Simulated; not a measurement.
Two states of GdB$_{2}$Rh$_{3}$

```
CELL_PARAMETERS angstrom
5.39368 0.00000 0.00000
-2.69684 4.67107 0.00000
0.00000 0.00000 3.10663
ATOMIC_POSITIONS crystal
B 0.33330 0.66670 0.00000
B 0.66660 0.33330 0.00000
Gd 0.00000 0.00000 0.00000
Rh 0.50000 0.00000 0.50000
Rh 0.50000 0.50000 0.50000
Rh 0.00000 0.50000 0.50000
```

Single point with PBE. Cutoff 420 eV, PAW datasets, 5×5×8 Γ-centred k mesh, fermi-dirac filling (width 0.1 eV).

State A: Gd3 up (collinear spin). State B: no moments (no spin polarisation).

Task: Which state is lower, and how do they differ?

Result: State A is lower by 1257.5 meV an atom at zero smearing; in free energy at this smearing B lies +1193.2 meV an atom from A.

| state | free energy (meV/atom) | largest moment in a small sphere (μB) | net moment (μB/cell) | gap on mesh (eV) | pressure (GPa) | largest force (eV/Å) |
| --- | --- | --- | --- | --- | --- | --- |
| A | 0.0 | 6.99 | 7.04 | metal | 5.3 | 0.00 |
| B | 1193.2 | 0.00 | 0.00 | metal | 3.8 | 0.00 |

Origin: a database entry at a rescaled volume. Caveats: f shells without a U or exact exchange are poorly placed; open f shell without moments.

Of two timed runs behind this (inputs of 6 atoms), the shorter needed 54 s of wall time and the longer 82 s, on one thread (processor not recorded). The program was a development build.
